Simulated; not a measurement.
**AlP: one candidate structure**

Aim: relax AlP from this start, CrB type (Cmcm, No. 63), and see where it ends.

Method: DFT PBE, scalar-relativistic, plane waves, PAW.

## 1. Starting point

Symmetry: Cmcm, No. 63, orthorhombic system. The conventional cell has a = 3.959 Å, b = 10.446 Å, c = 3.932 Å, α = 90.00°, β = 90.00°, γ = 90.00°. Around Al (site symmetry m2m) lie 7 P at 2.85 to 3.18 Å. Around P (site symmetry m2m) lie 2 P at 2.23 Å and 7 Al at 2.85 to 3.18 Å.

Coordinates:

```
CELL_PARAMETERS angstrom
1.97948 -5.22290 0.00000
1.97948 5.22290 0.00000
0.00000 0.00000 3.93222
ATOMIC_POSITIONS crystal
Al 0.85400 0.14600 0.75000
Al 0.14600 0.85400 0.25000
P 0.55000 0.45000 0.75000
P 0.45000 0.55000 0.25000
```

This is candidate A: CrB type (Cmcm, No. 63).

## 2. Probe: one point at the start (candidate A)

input.yaml reads:

```yaml
crystal:
  lattice:
    - [1.979484859, -5.2228975502, 0.0]
    - [1.979484859, 5.2228975502, 0.0]
    - [0.0, 0.0, 3.9322199225]
  atoms:
    - { symbol: Al, position: [0.854, 0.146, 0.75] }
    - { symbol: Al, position: [0.146, 0.854, 0.25] }
    - { symbol: P, position: [0.55, 0.45, 0.75] }
    - { symbol: P, position: [0.45, 0.55, 0.25] }
basis:
  ecutwfc: 420
kpoints:
  mp_grid: { grid: [6, 6, 4] }
hamiltonian:
  xc: pbe
scf:
  occupations: { method: gaussian, width: 0.1 }
  lower_state_search: "off"
output:
  forces: true
  stress: true
  eigenvalues: true
```

Launch:

```sh
> dft run input.yaml --threads 1 --pin off --max-ram 2560MiB --backend cpu --events-out ev --progress --plain --runs-dir out
```

Log (excerpt; [...] marks lines left out):

```text
Warning: RAYON_NUM_THREADS=1 ignored (pool sized by the plan → 1); use --threads N
[...]
Pseudopotentials: kind: paw
Pseudopotential: Al, paw, valence charge 3, recommended cutoff 420 eV (normal), Al.paw
Pseudopotential: P, paw, valence charge 5, recommended cutoff 420 eV (normal), P.paw
Functional definition: PBE
[...]
Crystal: 4 atoms, lattice volume = 81.308 Å³
Basis set: ecut = 420 eV, 1619 PW (Γ), exchange–correlation on 80×80×54 points (8 copies of the dense FFT grid, shifted against one another)
Bands: 12, of which v1, the nominal top of the filled ones, is band 8 counted from 1 (7 counted from 0)
Symmetry: 8 space group operations
Space group: Cmcm (ITA 63), of the structure as read, at distance tolerance 4.3e-5 Å
k-points: 39 of 144
[...]
SCF iter   1: F=—  HF=-2584.451928 eV  |F-HF|=—  |Δ(HF+E_count)|=         —  Δρ=3.18e-3  dr2=9.02e-3  ethr=1.77e-3  ⟨swp⟩=7.5  Hψ=3719  notcnv=0
[...]
SCF iter   6: F=-2584.450554 eV  HF=-2584.450554 eV  |F-HF|=2.86e-9  |Δ(HF+E_count)|=   2.43e-8  Δρ=2.89e-6  dr2=1.03e-8  ethr=6.25e-10  ⟨swp⟩=7.7  Hψ=2917  notcnv=0
[...]
SCF converged after 6 iterations
Free energy (F): -2584.450554 eV
[...]
E sigma→0 (E₀):  -2584.440955 eV
Entropy (-TS):   -0.019198 eV (-4.800 meV/atom)
Fermi energy:    6.646917 eV
[...]
--- Forces (eV/Å), atoms counted from 1 ---
  atom   1  Al     0.00000000     0.24348201     0.00000000
  atom   2  Al    -0.00000000    -0.24348201     0.00000000
  atom   3  P     -0.00000000    -1.61153134     0.00000000
  atom   4  P      0.00000000     1.61153134     0.00000000
[...]
--- Stress (GPa, compression-positive) ---
       -3.119001       0.000000      -0.000000
        0.000000       0.140405       0.000000
       -0.000000       0.000000      -4.809426
  P = ⅓ Tr σ = -2.5960 GPa (-25.960 kbar)
--- Band table (eV; the first three rows and the last of 39) ---
  k-point 0: bands = ["-7.8448", "-1.1197", "0.5667", "0.9147", "2.4101", "2.4513", "5.4093", "6.7429", "7.4377", "8.0139", "8.3653", "9.4310"]
[...]
```

It took 3.1 s on 1 thread of Intel Xeon Platinum 8259CL at 2.50GHz (Skylake/Cascade Lake), shared host; peak memory 0.4 GiB.

From the probe: pressure -2.6 GPa, largest force 1.61 eV/Å, gap on this mesh none (metal). Stress or forces are large, so a loose relaxation on a coarse mesh comes first.

## 3. A loose first relaxation (candidate A)

input.yaml, as its differences from that of step 2:

```diff
@@ -23 +23,6 @@
   eigenvalues: true
+relax:
+  adjacent_minimum: "off"
+  f_tol: 0.04
+  max_steps: 70
+  cell: { stress_tol: 0.4 }
```

Launch:

```sh
> dft run input.yaml --threads 1 --pin off --max-ram 2560MiB --backend cpu --events-out ev --progress --plain --runs-dir out
```

Log:

```text
Warning: RAYON_NUM_THREADS=1 ignored (pool sized by the plan → 1); use --threads N
Engine: dft, x86_64-unknown-linux-gnu
[... 4 set-up lines as earlier in the session ...]
  parameter kappa = 0.804
  parameter beta = 0.06672455060314922
  exchange = pbe_x(kappa = kappa, mu = beta*pi^2/3)
  correlation = pbe_c(beta = beta)
Crystal: 4 atoms, lattice volume = 81.308 Å³
Basis set: ecut = 420 eV, 1619 PW (Γ), exchange–correlation on 80×80×54 points (8 copies of the dense FFT grid, shifted against one another)
Bands: 12, of which v1, the nominal top of the filled ones, is band 8 counted from 1 (7 counted from 0)
[... 2 set-up lines as earlier in the session ...]
k-points: 39 of 144
Non-local potential: Al, projectors of the file, l = 0: 2, l = 1: 2, l = 2: 1
Non-local potential: P, projectors of the file, l = 0: 2, l = 1: 2, l = 2: 2
PAW form: soft (Blöchl's): semilocal exchange-correlation on the pseudo side does not see the compensation charge
PAW one-centre angular grid: Al, 110 points (default); XC on 64 Gauss nodes
PAW one-centre angular grid: P, 110 points (default); XC on 64 Gauss nodes
Initial density: superposition of atomic densities (neutral atoms: chi_scale 0, normalization atom), corrected by the library's trained network
Initial wavefunctions: pseudopotential atomic-orbital guess
Functional: x = pbe(κ = 0.804, μ = 0.2195149727645171), c = pbe(β = 0.06672455060314922)
SCF iter   1: F=—  HF=-2584.451928 eV  |F-HF|=—  |Δ(HF+E_count)|=         —  Δρ=3.18e-3  dr2=9.02e-3  ethr=1.77e-3  ⟨swp⟩=7.5  Hψ=3719  notcnv=0
preconditioner: auto → Kerker (q_TF=auto, 2.081 Å⁻¹)  [metal: Δε(μ)=0.068 eV  Ē_g=7.373 eV  σ=0.100 eV  W_gap=0.34  n_scr=12 (ndim 8)  ℏωp=16.5 eV  f_vac=0.000  D(μ)=3.80/eV (n_scr^D=38)]
SCF iter   2: F=—  HF=-2584.450678 eV  |F-HF|=—  |Δ(HF+E_count)|=   1.25e-3  Δρ=1.65e-3  dr2=2.01e-3  ethr=5.63e-5  ⟨swp⟩=2.2  Hψ=1013  notcnv=0
SCF iter   3: F=—  HF=-2584.450542 eV  |F-HF|=—  |Δ(HF+E_count)|=   1.35e-4  Δρ=3.60e-4  dr2=1.27e-4  ethr=1.26e-5  ⟨swp⟩=2.2  Hψ=765  notcnv=0
SCF iter   4: F=—  HF=-2584.450543 eV  |F-HF|=—  |Δ(HF+E_count)|=   9.59e-7  Δρ=7.64e-5  dr2=5.37e-6  ethr=7.93e-7  ⟨swp⟩=2.4  Hψ=777  notcnv=0
SCF iter   5: F=—  HF=-2584.450554 eV  |F-HF|=—  |Δ(HF+E_count)|=   1.11e-5  Δρ=1.76e-5  dr2=2.98e-7  ethr=3.36e-8  ⟨swp⟩=2.4  Hψ=796  notcnv=0
SCF iter   6: F=-2584.450554 eV  HF=-2584.450554 eV  |F-HF|=2.87e-9  |Δ(HF+E_count)|=   2.43e-8  Δρ=2.89e-6  dr2=1.03e-8  ethr=6.25e-10  ⟨swp⟩=7.7  Hψ=2917  notcnv=0
SCF 1 converged in 6 iterations: F = -2584.450554 eV  dr2 = 1.03e-8
relax step   1: F+E_penalty+E_count = -2584.45055447 eV  Δ(F+E_penalty+E_count) = +0.000e0 eV  max|allowed force component| = 1.612e0 eV/Å  Δτ_max = 0.0000 Å  P = -2.596 GPa  Ω = 81.308 Å³  (6 SCF iters, dr2 threshold 1.00e-7 eV, accepted)
Crystal: 4 atoms, lattice volume = 74.266 Å³
Basis set: ecut = 420 eV, 1439 PW (Γ), exchange–correlation on 80×80×54 points (8 copies of the dense FFT grid, shifted against one another)
Initial density: handed on by an earlier stage of this run
Initial wavefunctions: those handed on with the density
iter 1 solved again at ethr=3.22e-4 eV; its pass at ethr=3.10e-3 eV (dr2=5.16e-2 eV) is discarded
SCF iter   1: F=—  HF=-2585.164371 eV  |F-HF|=—  |Δ(HF+E_count)|=         —  Δρ=6.33e-3  dr2=5.12e-2  ethr=3.22e-4  ⟨swp⟩=1.4  Hψ=4064  notcnv=0
preconditioner: auto → Kerker (q_TF=auto, 2.112 Å⁻¹)  [metal: Δε(μ)=0.034 eV  Ē_g=7.624 eV  σ=0.100 eV  W_gap=0.18  n_scr=12 (ndim 8)  ℏωp=17.2 eV  f_vac=0.000  D(μ)=1.28/eV (n_scr^D=8)]
SCF iter   2: F=—  HF=-2585.156561 eV  |F-HF|=—  |Δ(HF+E_count)|=   7.81e-3  Δρ=3.72e-3  dr2=1.68e-2  ethr=3.20e-4  ⟨swp⟩=1.3  Hψ=482  notcnv=0
SCF iter   3: F=—  HF=-2585.153427 eV  |F-HF|=—  |Δ(HF+E_count)|=   3.13e-3  Δρ=6.04e-4  dr2=3.62e-4  ethr=1.05e-4  ⟨swp⟩=2.6  Hψ=708  notcnv=0
SCF iter   4: F=—  HF=-2585.153371 eV  |F-HF|=—  |Δ(HF+E_count)|=   5.66e-5  Δρ=9.68e-5  dr2=1.25e-5  ethr=2.26e-6  ⟨swp⟩=2.8  Hψ=778  notcnv=0
SCF iter   5: F=—  HF=-2585.153369 eV  |F-HF|=—  |Δ(HF+E_count)|=   1.56e-6  Δρ=2.77e-5  dr2=6.03e-7  ethr=7.84e-8  ⟨swp⟩=2.7  Hψ=782  notcnv=0
SCF iter   6: F=-2585.153369 eV  HF=-2585.153369 eV  |F-HF|=5.62e-9  |Δ(HF+E_count)|=   7.26e-8  Δρ=4.25e-6  dr2=2.32e-8  ethr=2.50e-9  ⟨swp⟩=7.6  Hψ=2699  notcnv=0
SCF 2 converged in 6 iterations: F = -2585.153369 eV  dr2 = 2.32e-8
relax step   2: F+E_penalty+E_count = -2585.15336941 eV  Δ(F+E_penalty+E_count) = -7.028e-1 eV  max|allowed force component| = 1.541e0 eV/Å  Δτ_max = 0.1246 Å  P = -3.202 GPa  Ω = 74.266 Å³  energy of the carried Pulay correction = +1.136e-3 eV  (6 SCF iters, dr2 threshold 4.00e-7 eV, accepted)
Crystal: 4 atoms, lattice volume = 69.923 Å³
Basis set: ecut = 420 eV, 1345 PW (Γ), exchange–correlation on 80×80×54 points (8 copies of the dense FFT grid, shifted against one another)
iter 1 solved again at ethr=1.39e-4 eV; its pass at ethr=3.10e-3 eV (dr2=2.22e-2 eV) is discarded
SCF iter   1: F=—  HF=-2585.582811 eV  |F-HF|=—  |Δ(HF+E_count)|=         —  Δρ=5.17e-3  dr2=2.25e-2  ethr=1.39e-4  ⟨swp⟩=1.8  Hψ=4037  notcnv=0
preconditioner: auto → none  [metal: Δε(μ)=0.015 eV  Ē_g=7.890 eV  σ=0.100 eV  W_gap=0.08  n_scr=8 (ndim 8)  ℏωp=17.8 eV  f_vac=0.000  D(μ)=2.60/eV (n_scr^D=26)]
SCF iter   2: F=—  HF=-2585.578681 eV  |F-HF|=—  |Δ(HF+E_count)|=   4.13e-3  Δρ=2.64e-3  dr2=5.61e-3  ethr=1.39e-4  ⟨swp⟩=2.6  Hψ=726  notcnv=0
SCF iter   3: F=—  HF=-2585.577989 eV  |F-HF|=—  |Δ(HF+E_count)|=   6.92e-4  Δρ=1.09e-3  dr2=1.31e-3  ethr=3.51e-5  ⟨swp⟩=2.3  Hψ=669  notcnv=0
SCF iter   4: F=—  HF=-2585.577755 eV  |F-HF|=—  |Δ(HF+E_count)|=   2.33e-4  Δρ=1.59e-4  dr2=1.10e-5  ethr=8.16e-6  ⟨swp⟩=2.6  Hψ=723  notcnv=0
SCF iter   5: F=—  HF=-2585.577773 eV  |F-HF|=—  |Δ(HF+E_count)|=   1.75e-5  Δρ=2.22e-5  dr2=2.20e-7  ethr=6.87e-8  ⟨swp⟩=2.2  Hψ=726  notcnv=0
SCF iter   6: F=-2585.577773 eV  HF=-2585.577773 eV  |F-HF|=3.27e-10  |Δ(HF+E_count)|=   6.21e-8  Δρ=1.53e-6  dr2=8.00e-10  ethr=1.38e-9  ⟨swp⟩=4.4  Hψ=2530  notcnv=0
SCF 3 converged in 6 iterations: F = -2585.577773 eV  dr2 = 8.00e-10
relax step   3: F+E_penalty+E_count = -2585.57777295 eV  Δ(F+E_penalty+E_count) = -4.244e-1 eV  max|allowed force component| = 1.284e0 eV/Å  Δτ_max = 0.0907 Å  P = -2.536 GPa  Ω = 69.923 Å³  energy of the carried Pulay correction = +1.889e-3 eV  (6 SCF iters, dr2 threshold 4.00e-7 eV, accepted)
[... from here on, the SCF cycles and remarks between the steps are left out ...]
relax step   4: F+E_penalty+E_count = -2586.10271915 eV  Δ(F+E_penalty+E_count) = -5.249e-1 eV  max|allowed force component| = 9.494e-1 eV/Å  Δτ_max = 0.1927 Å  P = +3.461 GPa  Ω = 63.328 Å³  energy of the carried Pulay correction = +3.120e-3 eV  (6 SCF iters, dr2 threshold 4.00e-7 eV, accepted)
relax step   5: F+E_penalty+E_count = -2586.64397933 eV  Δ(F+E_penalty+E_count) = -5.413e-1 eV  max|allowed force component| = 5.482e-1 eV/Å  Δτ_max = 0.1939 Å  P = +4.353 GPa  Ω = 64.338 Å³  energy of the carried Pulay correction = +2.924e-3 eV  (7 SCF iters, dr2 threshold 4.00e-7 eV, accepted)
relax step   6: F+E_penalty+E_count = -2586.90973075 eV  Δ(F+E_penalty+E_count) = -2.658e-1 eV  max|allowed force component| = 7.537e-2 eV/Å  Δτ_max = 0.1234 Å  P = +3.459 GPa  Ω = 66.829 Å³  energy of the carried Pulay correction = +2.453e-3 eV  (5 SCF iters, dr2 threshold 4.00e-7 eV, accepted)
relax step   7: F+E_penalty+E_count = -2586.93604262 eV  Δ(F+E_penalty+E_count) = -2.631e-2 eV  max|allowed force component| = 3.489e-1 eV/Å  Δτ_max = 0.0334 Å  P = -3.463 GPa  Ω = 72.991 Å³  energy of the carried Pulay correction = +1.352e-3 eV  (6 SCF iters, dr2 threshold 4.00e-7 eV, accepted)
relax step   8: F+E_penalty+E_count = -2586.99760447 eV  Δ(F+E_penalty+E_count) = -6.156e-2 eV  max|allowed force component| = 2.121e-1 eV/Å  Δτ_max = 0.0619 Å  P = +0.292 GPa  Ω = 72.297 Å³  energy of the carried Pulay correction = +1.472e-3 eV  (6 SCF iters, dr2 threshold 4.00e-7 eV, accepted)
relax step   9: F+E_penalty+E_count = -2587.03482802 eV  Δ(F+E_penalty+E_count) = -3.722e-2 eV  max|allowed force component| = 1.040e-1 eV/Å  Δτ_max = 0.0595 Å  P = +0.141 GPa  Ω = 72.779 Å³  energy of the carried Pulay correction = +1.389e-3 eV  (5 SCF iters, dr2 threshold 4.00e-7 eV, accepted)
relax step  10: F+E_penalty+E_count = -2587.05445010 eV  Δ(F+E_penalty+E_count) = -1.962e-2 eV  max|allowed force component| = 1.733e-1 eV/Å  Δτ_max = 0.0759 Å  P = +0.537 GPa  Ω = 74.728 Å³  energy of the carried Pulay correction = +1.058e-3 eV  (6 SCF iters, dr2 threshold 4.00e-7 eV, accepted)
relax step  11: F+E_penalty+E_count = -2587.06290558 eV  Δ(F+E_penalty+E_count) = -8.455e-3 eV  max|allowed force component| = 2.453e-2 eV/Å  Δτ_max = 0.0363 Å  P = -0.310 GPa  Ω = 76.691 Å³  energy of the carried Pulay correction = +7.331e-4 eV  (6 SCF iters, dr2 threshold 4.00e-7 eV, accepted)
relax step  12: F+E_penalty+E_count = -2587.06391947 eV  Δ(F+E_penalty+E_count) = -1.014e-3 eV  max|allowed force component| = 8.006e-3 eV/Å  Δτ_max = 0.0110 Å  P = +0.074 GPa  Ω = 75.992 Å³  energy of the carried Pulay correction = +8.478e-4 eV  (5 SCF iters, dr2 threshold 4.00e-7 eV, accepted)
relax step  13: F+E_penalty+E_count = -2587.09310166 eV  Δ(F+E_penalty+E_count) = -2.918e-2 eV  max|allowed force component| = 8.363e-3 eV/Å  Δτ_max = 0.0000 Å  P = +0.411 GPa  Ω = 75.992 Å³  stress off target by 9.74e-1 GPa  SCF on the basis re-selected at this cell (its energy is not comparable with the rows above)  (5 SCF iters)
relax step  14: F+E_penalty+E_count = -2587.10430462 eV  Δ(F+E_penalty+E_count) = -1.120e-2 eV  max|allowed force component| = 2.277e-2 eV/Å  Δτ_max = 0.0382 Å  P = +0.340 GPa  Ω = 78.645 Å³  energy of the carried Pulay correction = -4.944e-4 eV  (6 SCF iters, dr2 threshold 4.00e-7 eV, accepted)
relax step  15: F+E_penalty+E_count = -2587.10530892 eV  Δ(F+E_penalty+E_count) = -1.004e-3 eV  max|allowed force component| = 1.551e-2 eV/Å  Δτ_max = 0.0373 Å  P = +0.082 GPa  Ω = 81.057 Å³  energy of the carried Pulay correction = -9.291e-4 eV  (6 SCF iters, dr2 threshold 4.00e-7 eV, accepted)
relax step  16: F+E_penalty+E_count = -2587.10689149 eV  Δ(F+E_penalty+E_count) = -1.583e-3 eV  max|allowed force component| = 4.383e-3 eV/Å  Δτ_max = 0.0030 Å  P = -0.174 GPa  Ω = 81.495 Å³  energy of the carried Pulay correction = -1.012e-3 eV  (5 SCF iters, dr2 threshold 4.00e-7 eV, accepted)
relax step  17: F+E_penalty+E_count = -2587.10743989 eV  Δ(F+E_penalty+E_count) = -5.484e-4 eV  max|allowed force component| = 5.332e-3 eV/Å  Δτ_max = 0.0020 Å  P = -0.007 GPa  Ω = 81.412 Å³  energy of the carried Pulay correction = -9.945e-4 eV  (5 SCF iters, dr2 threshold 4.00e-7 eV, accepted)
Basis set: ecut = 420 eV, 1577 PW (Γ), exchange–correlation on 96×96×48 points (8 copies of the dense FFT grid, shifted against one another)
iter 1 solved again at ethr=1.44e-6 eV; its pass at ethr=3.10e-3 eV (dr2=2.30e-4 eV) is discarded
SCF iter   1: F=—  HF=-2587.110049 eV  |F-HF|=—  |Δ(HF+E_count)|=         —  Δρ=9.55e-5  dr2=7.56e-7  ethr=1.44e-6  ⟨swp⟩=3.1  Hψ=4989  notcnv=0
eigensolver tolerance schedule: the retry pair's looser diagonalisation over-reported the residual by 303.00 of it (diagonalisation noise at 0.16 of the residual, at the tolerance the schedule requests for it); recorded, not acted on — ethr = c·dr2/N_el stays at c = 1.0e-1
SCF iter   2: F=—  HF=-2587.110086 eV  |F-HF|=—  |Δ(HF+E_count)|=   3.74e-5  Δρ=7.21e-6  dr2=1.55e-7  ethr=4.73e-9  ⟨swp⟩=2.2  Hψ=804  notcnv=0
SCF iter   3: F=—  HF=-2587.110086 eV  |F-HF|=—  |Δ(HF+E_count)|=   7.36e-8  Δρ=9.23e-6  dr2=3.93e-7  ethr=9.71e-10  ⟨swp⟩=2.6  Hψ=862  notcnv=0  recentre
SCF iter   4: F=-2587.110086 eV  HF=-2587.110086 eV  |F-HF|=1.33e-9  |Δ(HF+E_count)|=   8.72e-8  Δρ=1.18e-6  dr2=1.23e-9  ethr=1.60e-11  ⟨swp⟩=5.6  Hψ=2694  notcnv=0
SCF 18 converged in 4 iterations: F = -2587.110086 eV  dr2 = 1.23e-9
relax step  18: F+E_penalty+E_count = -2587.11008614 eV  Δ(F+E_penalty+E_count) = -2.646e-3 eV  max|allowed force component| = 4.092e-3 eV/Å  Δτ_max = 0.0000 Å  P = +0.045 GPa  Ω = 81.412 Å³  stress off target by 1.41e-1 GPa  SCF on the basis re-selected at this cell (its energy is not comparable with the rows above)  (4 SCF iters)
basis re-selected at this cell: Δ(F+E_penalty+E_count) = -2.646e-3 eV, ΔP = +0.053 GPa vs the last step (what re-selecting the basis moved, of the pressure what is left beyond the Pulay correction that the steps carried, after the strain that the cell walked since its last selection, with what the two solves' SCF thresholds leave and, on support functions, any second-order correction that the steps lacked; it is no measure of the basis error at this ecutwfc). The dense FFT grid was sized anew with the basis: this SCF ran on 48×48×24 points, the steps before it on 45×45×24, so part of this shift can come from that change (see relax.cell in the input reference). This SCF's stress stands 1.41e-1 GPa from its target on what of the cell is left free (relax.cell.stress_tol is 4.00e-1 GPa) and its largest allowed force component is 4.09e-3 eV/Å (relax.f_tol is 4.00e-2 eV/Å): within both
SCF converged after 4 iterations
Free energy (F): -2587.110086 eV
Harris-Foulkes:  -2587.110086 eV  (|F-HF|=1.33e-9)
Internal energy: -2587.106124 eV  (E = F + TS)
E sigma→0 (E₀):  -2587.108105 eV
Entropy (-TS):   -0.003962 eV (-0.991 meV/atom)
Fermi energy:    5.921644 eV
--- Per-component energies (eV) ---
  E_band       = 8.102555
  E_kinetic    = 186.764187
  E_local      = -236.643186  (includes V_loc(G=0)·N_el)
  E_nonlocal   = 88.084048
  E_hartree    = 85.863011
  E_xc         = -202.553515
  E_vxc        = -179.582899  (∫ρ·V_xc dr)
  E_paw        = -2073.231779  (= ΣΔE_a)
  E_vpaw       = -22.245978  (= ΣTr[D̂ρ^β])
  E_aug_tail   = 0.000002  (compensation charges beyond the density's cutoff)
  E_ewald      = -435.388892
  E_smearing   = -0.003962  (= −TS)
  E_closure    = 0.000000  (closes the sum)
  Σ components = -2587.110086   (vs F -2587.110086, Δ=0.00e0)
--- Forces (eV/Å), atoms counted from 1 ---
  atom   1  Al     0.00000000    -0.00409209     0.00000000
  atom   2  Al     0.00000000     0.00409209     0.00000000
  atom   3  P      0.00000000    -0.00254496     0.00000000
  atom   4  P      0.00000000     0.00254496     0.00000000
  max |Σ_I F_I| component: 0.00e0 eV/Å
--- Stress (GPa, compression-positive) ---
       -0.108554       0.000000      -0.000000
        0.000000       0.140741       0.000000
       -0.000000       0.000000       0.104233
  P = ⅓ Tr σ = 0.0455 GPa (0.455 kbar)
--- Band table (eV; the first three rows and the last of 39) ---
  k-point 0: bands = ["-7.3112", "-5.5120", "0.2141", "3.1659", "4.4223", "4.4842", "4.5997", "5.9090", "6.5227", "7.7145", "8.4671", "9.5222"]
  k-point 1: bands = ["-6.5834", "-4.9426", "0.7623", "0.8027", "2.5145", "3.7920", "4.8344", "4.9686", "7.1089", "8.7786", "9.5213", "10.1445"]
  k-point 2: bands = ["-4.8382", "-4.8382", "-0.8706", "-0.8706", "3.0991", "3.0991", "5.1751", "5.1751", "8.7527", "8.7527", "9.3553", "9.3553"]
  k-point 38: bands = ["-4.8220", "-4.8220", "-1.0085", "-1.0085", "3.6015", "3.6015", "5.1677", "5.1677", "8.0547", "8.0547", "9.0851", "9.0851"]
--- Relaxed structure (16 steps of the walk, 16 accepted, 2 SCFs on fresh bases) ---
  F+E_penalty+E_count = -2587.11008614 eV   max|allowed force component| = 4.092e-3 eV/Å   (the final SCF, on the basis selected at the relaxed cell)
  cell:  # Å, volume = 81.4120 Å³
    - [1.7857605127206364, -6.8980193527153135, 6.715120683167138e-33]
    - [1.7857605127206364, 6.8980193527153135, -2.8046251643748633e-33]
    - [3.884073251666624e-33, -3.5836175148991636e-33, 3.3045382374870282]
  atoms:
    - { symbol: Al, position: [0.8180316338400355, 0.18196836615996442, 0.75] }
    - { symbol: Al, position: [0.18196836615996442, 0.8180316338400355, 0.25] }
    - { symbol: P, position: [0.6382806047308627, 0.36171939526913754, 0.75] }
    - { symbol: P, position: [0.36171939526913754, 0.6382806047308627, 0.25] }
```

It took 58 s on 1 thread of Intel Xeon Platinum 8259CL at 2.50GHz (Skylake/Cascade Lake), shared host; peak memory 0.44 GiB.

The steps of the relaxation:

| step | energy from step 1 (eV/cell) | largest force component (eV/Å) | pressure (GPa) | volume (Å³) |
| --- | --- | --- | --- | --- |
| 1 | 0.0000 | 1.6115 | -2.60 | 81.31 |
| 2 | -0.7028 | 1.5415 | -3.20 | 74.27 |
| 3 | -1.1272 | 1.2836 | -2.54 | 69.92 |
| 4 | -1.6522 | 0.9494 | 3.46 | 63.33 |
| 5 | -2.1934 | 0.5482 | 4.35 | 64.34 |
| 6 | -2.4592 | 0.0754 | 3.46 | 66.83 |
| 7 | -2.4855 | 0.3489 | -3.46 | 72.99 |
| 8 | -2.5471 | 0.2121 | 0.29 | 72.30 |
| 9 | -2.5843 | 0.1040 | 0.14 | 72.78 |
| 10 | -2.6039 | 0.1733 | 0.54 | 74.73 |
| 11 | -2.6124 | 0.0245 | -0.31 | 76.69 |
| 12 | -2.6134 | 0.0080 | 0.07 | 75.99 |
| 13 | -2.6425 | 0.0084 | 0.41 | 75.99 |
| 14 | -2.6538 | 0.0228 | 0.34 | 78.65 |
| 15 | -2.6548 | 0.0155 | 0.08 | 81.06 |
| 16 | -2.6563 | 0.0044 | -0.17 | 81.49 |
| 17 | -2.6569 | 0.0053 | -0.01 | 81.41 |
| 18 | -2.6595 | 0.0041 | 0.05 | 81.41 |

Step 1 is the start. Steps 13, 18 each repeat the geometry before them on a plane-wave basis chosen anew, so the energy can jump there without any move.

Lengths and angles in the start's conventional setting:

|  | before | after | change |
| --- | --- | --- | --- |
| a (Å) | 3.959 | 3.572 | -9.8 % |
| b (Å) | 10.446 | 13.796 | +32.1 % |
| c (Å) | 3.932 | 3.305 | -16.0 % |
| volume (Å³/atom) | 20.33 | 20.35 | +0.1 % |
| shortest distance (Å) | 2.226 | 2.480 | +11.4 % |
| space group (0.01 Å) | Cmcm | Cmcm | same |

The run keeps the 8 symmetry operations of the start, so it could not have lowered the symmetry.

[end of part 1 of 2]
